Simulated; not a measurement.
## Boltzmann transport of InGaP2 at constant τ

Theory: DFT PBE, scalar-relativistic, plane waves, PAW. Cutoff 420 eV, 12×12×12 k-points (Γ-centred), Gaussian smearing of 0.02 eV. No spin polarisation.

The cell, relaxed at this level:
```
CELL_PARAMETERS angstrom
2.02671 1.17012 6.64551
-2.02671 1.17012 6.64551
0.00000 -2.34025 6.64551
ATOMIC_POSITIONS crystal
In 0.50052 0.50052 0.50052
Ga 0.00022 0.00022 0.00022
P 0.11950 0.11950 0.11950
P 0.62976 0.62976 0.62976
```

Constant relaxation time and rigid bands. The levels are interpolated over the whole zone and filled by a Fermi function at the stated temperature, with the chemical potential set by the electron count. The Kohn–Sham gap on the mesh is 0.53 eV and isn't corrected.

(1) Give the Seebeck coefficient (μV/K; xx, yy, zz) and the conductivity masses (m_e; principal values, sorted) at 300 K against doping (cm⁻³).

(2) At 10¹⁸ cm⁻³, which carrier is lighter?

## Answers

(1)
```csv
doping,S,m*
n 1e18,-172 -172 -166,0.07 0.07 0.11
n 1e19,-60 -60 -50,0.10 0.10 0.17
n 1e20,-34 -34 -10,0.16 0.16 0.57
n 1e21,-24 -24 -32,0.27 0.27 0.60
p 1e18,494 494 514,0.32 0.32 1.24
p 1e19,299 299 319,0.32 0.32 1.24
p 1e20,125 125 150,0.35 0.35 1.22
p 1e21,45 45 57,0.51 0.51 0.90
```

(2) Electrons, 0.08 against 0.42 m_e (harmonic means of the principal values).

Whether InGaP2 exists in this form wasn't checked.

Cost: 1 run of about 11 core-minutes, on Intel Xeon Processor @ 2.70GHz (shared hosts).